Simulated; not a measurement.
Crystal: VS2.

```xyz
3
Lattice="3.2697 0.0000 0.0000 -1.6348 2.8316 0.0000 0.0000 0.0000 5.9331" Properties=species:S:1:pos:R:3 pbc="T T T"
V     0.0000    0.0000    0.0000
S     0.0000    1.8877    1.4202
S     1.6348    0.9439    4.5128
```

The cell is a database's computed one.

* Program: an electronic-structure code
* Task: relaxation of cell and atoms
* Functional: BLYP
* Potentials or basis: built-in PAW
* Cutoff: 420 eV (not typed: the program's choice for these potentials)
* k mesh: 9 × 9 × 5
* Occupations: fermi-dirac, width 0.05 eV
* Spin: collinear spin, ferromagnetic start
* Starting moments: [2.0, 0.0, 0.0] μB

At the start: volume 18.31 Å³/atom.

Task: How do energy, volume and symmetry change on relaxing?

Result: It ends after 29 steps and the volume is 28.03 Å³/atom (+53.1 %); space group P-3m1 (No. 164, to 0.05 Å); moment 0.73 μB per cell.

The path:
```tsv
step	energy change (eV)	largest force (eV/Å)	volume (Å³)
1	0.0000	0.3982	54.93
2	-0.0552	0.1846	58.98
3	-0.0698	0.0459	61.11
4	-0.0736	0.0026	62.93
5	-0.0739	0.0008	63.08
6	-0.0739	0.0001	63.11
7	-0.0821	0.0006	63.11
8	-0.0866	0.0390	64.70
9	-0.0906	0.0563	67.35
10	-0.0913	0.0174	68.89
11	-0.0912	0.0148	69.19
12	-0.0913	0.0016	69.00
13	-0.0947	0.0019	69.00
14	-0.0965	0.0095	70.71
15	-0.0980	0.0427	73.43
16	-0.0982	0.0031	73.95
17	-0.0979	0.0147	74.99
18	-0.0981	0.0058	74.67
19	-0.0981	0.0004	74.54
20	-0.1004	0.0003	74.54
21	-0.1013	0.0060	76.15
22	-0.1019	0.0370	78.83
23	-0.1020	0.0033	79.16
24	-0.1018	0.0048	79.94
25	-0.1036	0.0047	79.94
26	-0.1041	0.0110	81.51
27	-0.1041	0.0325	84.26
28	-0.1042	0.0026	84.09
29	-0.1051	0.0026	84.09
```

Final structure:
```yaml
crystal:
  lattice:
    - [3.30563, 0.00000, 0.00000]
    - [-1.65281, 2.86276, 0.00000]
    - [0.00000, 0.00000, 8.88600]
  atoms:
    - { symbol: V, position: [0.00000, 0.00000, 0.00000] }
    - { symbol: S, position: [0.33333, 0.66667, 0.16289] }
    - { symbol: S, position: [0.66667, 0.33333, 0.83711] }
```

Caveat: the volume moved by over 15 %; the plane-wave basis is chosen anew once the cell has moved, so the energies of steps on either side of that aren't comparable; this functional lacks dispersion, which binds the layers, so the pressure and a relaxed spacing across them are unreliable, and here the layers came unbound; the PAW data sets come from PBE, with cores solved anew for the run's functional, which leaves a small shift of forces and pressure.

Cost: the BLYP cell relaxation behind this (3 atoms in its input) took 71 s of wall time on 2 threads of Intel Xeon Platinum 8488C (Sapphire Rapids), with a peak memory of 0.5 GiB. Command: `dft run input.yaml --threads 2 --pin off --max-ram 5632MiB --backend cpu --events-out ev --progress --plain --runs-dir out`. The host was shared, so the time is rough. The program was a development build.
